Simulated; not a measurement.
HfCl4 on a (111) slab of HfO2 (Fm-3m (No. 225)), 9 planes, outer planes O (top) and O (bottom), 1 a cell of 44.6 Å², relaxed and still whole (its atoms last):

```
CELL_PARAMETERS angstrom
7.17414 0.00000 0.00000
-3.58707 6.21299 0.00000
0.00000 0.00000 28.00098
ATOMIC_POSITIONS crystal
O 0.50000 0.50000 0.28570
O 0.50000 0.00000 0.28570
O 0.00000 0.50000 0.28570
O 0.00000 0.00000 0.28570
Hf 0.33333 0.16667 0.31185
Hf 0.33333 0.66667 0.31185
Hf 0.83333 0.16667 0.31185
Hf 0.83333 0.66667 0.31185
O 0.66667 0.33333 0.33800
O 0.66667 0.83333 0.33800
O 0.16667 0.33333 0.33800
O 0.16667 0.83333 0.33800
O 0.83333 0.66667 0.39030
O 0.83333 0.16667 0.39030
O 0.33333 0.66667 0.39030
O 0.33333 0.16667 0.39030
Hf 0.66861 0.33817 0.41722
Hf 0.66671 0.83321 0.41557
Hf 0.16592 0.33094 0.41449
Hf 0.16087 0.83157 0.41737
O 0.01058 0.49599 0.44102
O 0.01044 0.01108 0.44204
O 0.48491 0.48959 0.44185
O 0.49293 0.00359 0.44647
O 0.11714 0.80507 0.49684
O 0.16134 0.32878 0.49830
O 0.68114 0.81989 0.48927
O 0.70022 0.38792 0.49331
Hf 0.00745 0.48651 0.52085
Hf 0.99027 0.99777 0.52176
Hf 0.49828 0.50195 0.51864
Hf 0.49271 0.99483 0.52046
O 0.34575 0.68243 0.54375
O 0.35326 0.16745 0.54184
O 0.78226 0.69332 0.56307
O 0.80422 0.14805 0.54222
Hf 0.82678 0.70855 0.63625
Cl 0.46609 0.58200 0.65371
Cl 0.95985 0.73076 0.71432
Cl 0.06343 0.08160 0.62165
Cl 0.97095 0.47506 0.61665
```

Theory: DFT PBE+D3(BJ), scalar-relativistic, plane waves, PAW. Cutoff 420 eV; k points 3×3×1 on the computed 41-atom cell (Γ-centred); Gaussian smearing, width 0.05 eV; no spin polarisation. A dipole correction removes the field between periodic images along c.

It binds with 1.85 eV a molecule against the clean slab and the free molecule (no zero-point or thermal terms); its shortest contact is Hf–O 2.07 Å. Take first-order desorption with no barrier to adsorption, no reaction on the face and an assumed prefactor of 10^13 s⁻¹.

Q: How long does a molecule stay at 473 K?

A: τ = ν⁻¹·exp(E/k_BT) with k_BT = 0.0408 eV: E/k_BT = 45.4, so τ ≈ 5×10^6 s. It outlasts a purge of seconds.

Q: Where does its peak lie in a desorption experiment heated at 2 K/s?

A: The peak obeys E/(k_B·T_p²) = (ν/β)·exp(−E/k_BT_p). Solving gives T_p ≈ 665 K (E/k_BT_p = 32.3). An error of 0.1 eV in E moves it by about 36 K, and larger molecules have larger prefactors, which lowers it.

Q: Is this physisorption or chemisorption?

A: The tightest contact, Hf–O 2.07 Å, is 0.86 times the sum of covalent radii, and deformation and lateral interaction add up to +1.63 eV. This is chemisorption.

The molecule may also break up before it leaves, which wasn't tried.

The reference crystal is the fluorite-type form of HfO2, which isn't its usual structure.

Wall times, where recorded: PBE+D3(BJ) cell relaxation (3 atoms), 2.6 s on 4 threads; PBE+D3(BJ) single point (3 runs, 5 to 41 atoms), 2.8 to 49 s each on 8 threads; PBE+D3(BJ) relaxation (4 runs, 5 to 41 atoms), 11 s to 29 min each on 4 to 8 threads. They ran on various Arm Neoverse and Intel Xeon processors. Launch command of the longest: `dft run input.yaml --threads 8 --pin off --max-ram 20480MiB --backend cpu --events-out ev --progress --plain --runs-dir out`. The times give a sense of scale, and aren't a controlled comparison. The hosts were shared, and the program was a development build.
